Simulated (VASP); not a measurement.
# BaO: RPA energy

BaO, Fm-3m (no. 225), 2 atoms in the cell. PBE, RPA; PAW potentials Ba_sv_GW, O_GW (PBE set).

Procedure: all-in-one.

## Input

INCAR.step1:
```
  ISMEAR = 0
  SIGMA = 0.05
  EDIFF = 1E-8
  PREC = Accurate
  LASPH = T
  LREAL = F
  LCHARG = F
  ENCUT = 450
  GGA = PE
  LWAVE = T
  ALGO = Normal
```

INCAR.step2, as INCAR.step1 but for:
```
- LWAVE = T
- ALGO = Normal
+ ALGO = G0W0R
+ NOMEGA = 12
+ LOPTICS = T
+ LWAVE = F
+ LFOCKSTD = T
+ MAXMEM = 3000
+ LSINGLES = T
+ NATURALO = 2
```

KPOINTS:
```
k-points
0
Gamma
  2 2 2
```

POSCAR:
```
BaO
1.0
    0.0000000000      2.7500000000      2.7500000000
    2.7500000000      0.0000000000      2.7500000000
    2.7500000000      2.7500000000      0.0000000000
Ba O
1 1
Direct
    0.0000000000      0.0000000000      0.0000000000
    0.5000000000      0.5000000000      0.5000000000
```

Commands (each step's output is kept before the next begins):
```
cat potpaw_PBE.64/Ba_sv_GW/POTCAR potpaw_PBE.64/O_GW/POTCAR > POTCAR
cp INCAR.step1 INCAR
mpirun -np 4 vasp_std > vasp.out
cp INCAR.step2 INCAR
mpirun -np 4 vasp_std > vasp.out
```

## Result

- RPA correlation energy, extrapolated (eV): -24.565
- Correlation energy at the largest cutoff (eV): -22.815
- Total energy with exact exchange and no correlation (eV): -27.870
- Total energy in the RPA (eV): -52.435
- Singles (eV): -2.212
- Renormalised singles (eV): -2.223
- GW singles (eV): -1.857

Correlation energy against the response cutoff (eV per cell); the program extrapolates from these:

| ENCUTGW (eV) | Correlation energy |
|---|---|
| 300 | -22.82 |
| 285.7 | -22.67 |
| 272.1 | -22.53 |
| 259.2 | -22.38 |
| 246.8 | -22.21 |
| 235.1 | -22.02 |
| 223.9 | -21.83 |
| 213.2 | -21.64 |

The starting orbitals have a gap of 1.87 eV on the mesh.

Limits: The cell's absolute correlation energy isn't converged; only differences at like settings carry meaning.

VASP 6.6.1 took 125 s on 4 cores (Intel Xeon Platinum 8488C (Sapphire Rapids)), a shared host.
